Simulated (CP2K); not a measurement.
CsI under changes of volume

One of the cells (59.551 Å³/atom); the others are scaled copies at fixed shape and fractional positions:

```
Cs I
1.0
     5.52262    0.00000    0.00000
     2.76131    4.78273    0.00000
     2.76131    1.59424    4.50920
Cs I
1 1
Direct
  0.00000 0.00000 0.00000
  0.50000 0.50000 0.50000
```

The cell comes from a database or a generator and needn't be the stable form of this composition.

```yaml
Program: CP2K 2026.2
Functional: PBE
Potentials_or_basis: POTENTIAL_UZH Cs GTH-PBE-q9, I GTH-PBE-q7; TZVP-MOLOPT-PBE-GTH basis
Density_cutoff: 6123 eV
k_mesh: 6 × 6 × 6
Occupations: fermi-dirac, width 0.05 eV
Spin: no spin polarisation
```

| volume (Å³/atom) | energy over the lowest point (meV/atom) | pressure (GPa) | gap on the mesh (eV) |
| --- | --- | --- | --- |
| 55.978 | ? | ? | ? |
| 57.169 | 10.70 | 0.8 | 3.97 |
| 58.360 | 5.76 | 0.5 | 3.93 |
| 59.551 | 2.46 | 0.3 | 3.89 |
| 60.742 | 0.59 | 0.2 | 3.85 |
| 61.933 | 0.00 | 0.0 | 3.81 |
| 63.124 | 0.55 | -0.1 | 3.77 |

Task: What does the run at 55.978 Å³/atom give?

Result: Energy over the lowest point 17.45 meV/atom; pressure 1.0 GPa; gap on the mesh 4.02 eV.

Worked out: A Birch-Murnaghan fit of order 3 (a polynomial in V^(-2/3)) to the other rows has its minimum at 61.93 Å³/atom with B0 = V·E''(V) = 7.9 GPa and B' = 5.3. It gives 17.47 meV/atom at 55.978 Å³/atom, against the run's 17.45, and -dE/dV = 1.0 GPa, against 1.0. A straight line through the other rows of the gap, of slope -2.02 eV per unit of ln V (its deformation potential), extrapolates to 4.01 eV, against the run's 4.02.

Energies are extrapolated to zero smearing.

Caveats: spin-orbit coupling is left out, which moves the levels of the heavy elements; the basis of atomic orbitals isn't converged, which shifts pressures, moduli and gaps.

Time and hardware: 7 timed runs behind this (PBE single point; inputs of 2 atoms) needed 17 to 20 s of wall time each (median 19 s), on one thread of Arm Neoverse V1. Launch command: `OMP_NUM_THREADS=1 cp2k.psmp -i csi_eos.inp -o csi_eos.out`. The hosts were shared with other jobs, which can slow a run.
